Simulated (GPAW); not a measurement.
Zr:

```
Zr
1.0
    -1.81000    1.81000    1.81000
     1.81000   -1.81000    1.81000
     1.81000    1.81000   -1.81000
Zr
1
Direct
  0.00000 0.00000 0.00000
```

This isn't the form of Zr at room conditions, which is hcp.

Base run:

```yaml
Program: GPAW 26.7.0
Functional: PBE
Potentials_or_basis: GPAW PAW data sets (gpaw-data 1.2.1)
Cutoff: 600 eV
Basis: pw
k_mesh: 10 × 10 × 10
Occupations: fermi-dirac, width 0.05 eV
Spin: no spin polarisation
Hubbard_terms: Zr d U = 3 eV
```

Its results: band gap on the k mesh none (metal or under the smearing width); pressure 4.8 GPa.

Q: After a change of settings the same cell gave: band gap on the k mesh none (metal or under the smearing width); pressure 11.6 GPa. Which change was it?
A. hubbard terms from Zr d U = 3 eV to Zr d U = 5 eV
B. hubbard terms from Zr d U = 3 eV to none
C. hubbard terms from Zr d U = 3 eV to Zr d U = 2 eV

A: A.

Caveats: U without spin polarisation on a metal has little footing; the U is typed as a test and isn't derived for this compound.

Wall times: PBE single point, 22 s; PBE+U single point (7 runs), 20 to 25 s each. They ran on one thread of Intel Xeon Platinum 8259CL (Skylake/Cascade Lake). Each time covers all that its run computed. The hosts were shared with other jobs, which can slow a run.
